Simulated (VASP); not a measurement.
# TlCl: convergence, band structure

TlCl, Pm-3m (no. 221), 2 atoms in the cell. PBE; PAW potentials Tl_d, Cl (PBE set). VASP 6.6.1.

Wanted: band energies at the path's corners within 0.1 eV; smallest gap over path and mesh within 0.05 eV.

What the run is for: bands; Route: fixed density (ICHARG 11).

Caution: the series after EDIFF ran at its loose choice, so their scatter is partly unfinished convergence.

Band energies at the path's corners: the two highest filled and two next bands alone, counted from the valence top.

POSCAR:
```
TlCl
1.0
    3.8340000000      0.0000000000      0.0000000000
    0.0000000000      3.8340000000      0.0000000000
    0.0000000000      0.0000000000      3.8340000000
Tl Cl
1 1
Direct
    0.0000000000      0.0000000000      0.0000000000
    0.5000000000      0.5000000000      0.5000000000
```

The series start from Plane-wave cutoff (eV): 300; k-point mesh: 5 × 5 × 5; Electronic threshold (eV): 1e-6; Precision mode (PREC): Accurate; Bands in all (NBANDS): 22; Aspherical gradient terms in the spheres (LASPH): yes. Each series keeps the choices made before it, and each single choice may use up half of a tolerance. Times cover all steps of a run.

## Plane-wave cutoff (eV)

| Plane-wave cutoff (eV) | Band energies at the path's corners, largest deviation (eV) | Smallest gap over path and mesh (eV) | Time (s) |
|---|---|---|---|
| 210 | 0.02 | 2.071 | 7.5 |
| 260 | 0.01 | 2.084 | 9.6 |
| 300 | 0.00 | 2.082 | 14 |
| 340 | 0.00 | 2.082 | 14 |
| 420 | 0.00 | 2.081 | 23 |
| 520 (reference) | 0.00 | 2.082 | 28 |

Chosen: 210, the loosest value from which every tighter one stays within half of the tolerance.

## k-point mesh

| k-point mesh | Band energies at the path's corners, largest deviation (eV) | Smallest gap over path and mesh (eV) | Time (s) |
|---|---|---|---|
| 2 × 2 × 2 | 0.13 | 1.970 | 6.8 |
| 3 × 3 × 3 | 0.00 | 2.070 | 6.7 |
| 4 × 4 × 4 | 0.01 | 2.067 | 7.3 |
| 5 × 5 × 5 | 0.00 | 2.071 | 7.5 |
| 6 × 6 × 6 | 0.00 | 2.071 | 8.5 |
| 7 × 7 × 7 (reference) | 0.00 | 2.071 | 8.5 |

Chosen: 3 × 3 × 3.

## Electronic threshold (eV)

| Electronic threshold (eV) | Band energies at the path's corners, largest deviation (eV) | Smallest gap over path and mesh (eV) | Time (s) |
|---|---|---|---|
| 0.001 | 0.01 | 2.062 | 3.8 |
| 0.0001 | 0.00 | 2.071 | 4.0 |
| 1e-5 | 0.00 | 2.070 | 4.1 |
| 1e-6 | 0.00 | 2.070 | 4.2 |
| 1e-7 (reference) | 0.00 | 2.070 | 4.6 |

Chosen: 0.001.

## Precision mode (PREC)

| Precision mode (PREC) | Band energies at the path's corners, largest deviation (eV) | Smallest gap over path and mesh (eV) | Time (s) |
|---|---|---|---|
| SingleN | 0.01 | 2.068 | 2.8 |
| Normal | 0.00 | 2.065 | 2.9 |
| Accurate (reference) | 0.00 | 2.062 | 3.8 |

Chosen: SingleN.

## Bands in all (NBANDS)

| Bands in all (NBANDS) | Band energies at the path's corners, largest deviation (eV) | Smallest gap over path and mesh (eV) | Time (s) |
|---|---|---|---|
| 12 | 0.04 | 2.065 | 2.3 |
| 13 | 0.01 | 2.067 | 2.3 |
| 14 | 0.00 | 2.069 | 2.4 |
| 16 | 0.00 | 2.067 | 2.6 |
| 22 | 0.00 | 2.068 | 2.8 |
| 32 (reference) | 0.00 | 2.069 | 3.5 |

Chosen: 12.

## Aspherical gradient terms in the spheres (LASPH)

| Aspherical gradient terms in the spheres (LASPH) | Band energies at the path's corners, largest deviation (eV) | Smallest gap over path and mesh (eV) | Time (s) |
|---|---|---|---|
| yes | 0.00 | 2.065 | 2.3 |
| no | 0.00 | 2.065 | 1.6 |

Chosen: yes; no would be accurate enough too and is faster here.

## All choices together

| Input | Band energies at the path's corners, largest deviation (eV) | Smallest gap over path and mesh (eV) | Time (s) |
|---|---|---|---|
| the program's defaults (naive) | 0.01 | 2.078 | 5.3 |
| chosen settings | 0.03 | 2.065 | 2.3 |
| reference settings throughout | 0.00 | 2.082 | 104 |

The tolerance is met.

## The input

INCAR.step1:
```
SYSTEM = TlCl
ALGO = Normal
EDIFF = 0.001
EFERMI = MIDGAP
ENCUT = 210
GGA = PE
GGA_COMPAT = .False.
ISMEAR = 0
LASPH = .True.
LCHARG = .True.
LREAL = .False.
LWAVE = .False.
NBANDS = 12
NELM = 120
PREC = SingleN
SIGMA = 0.03
```

INCAR.step2, as INCAR.step1 but for:
```
- LCHARG = .True.
+ ICHARG = 11
+ LCHARG = .False.
```

KPOINTS.step1:
```
Automatic mesh
0
Gamma
  3 3 3
  0 0 0
```

KPOINTS.step2:
```
path GXMGRX,MR
5
line-mode
reciprocal
 0.0000000000  0.0000000000  0.0000000000  G
 0.0000000000  0.5000000000  0.0000000000  X

 0.0000000000  0.5000000000  0.0000000000  X
 0.5000000000  0.5000000000  0.0000000000  M

 0.5000000000  0.5000000000  0.0000000000  M
 0.0000000000  0.0000000000  0.0000000000  G

 0.0000000000  0.0000000000  0.0000000000  G
 0.5000000000  0.5000000000  0.5000000000  R

 0.5000000000  0.5000000000  0.5000000000  R
 0.0000000000  0.5000000000  0.0000000000  X

 0.5000000000  0.5000000000  0.0000000000  M
 0.5000000000  0.5000000000  0.5000000000  R
```

Commands (each step's output is kept before the next begins):
```
cat potpaw_PBE.64/Tl_d/POTCAR potpaw_PBE.64/Cl/POTCAR > POTCAR
cp INCAR.step1 INCAR
cp KPOINTS.step1 KPOINTS
mpirun -np 1 vasp_std > vasp.out
cp INCAR.step2 INCAR
cp KPOINTS.step2 KPOINTS
mpirun -np 1 vasp_std > vasp.out
```

The naive input happens to agree within the tolerance here, in 5.3 s.

Limits: PBE gaps are mostly well below measured ones; spin-orbit coupling is off, though it shifts bands of the heavy elements by a tenth of an eV or more; 5 points a segment give these numbers, but are too few to draw the bands.

The chosen input took VASP 6.6.1 2.3 s on 1 core (AMD EPYC 9R45 (Zen 5)), a shared host.

## An input that fails: too few electronic steps

The electronic loop stops at its limit of 4 steps.

Changes against the starting input:
```
- NELM = 120
+ NELM = 4
```
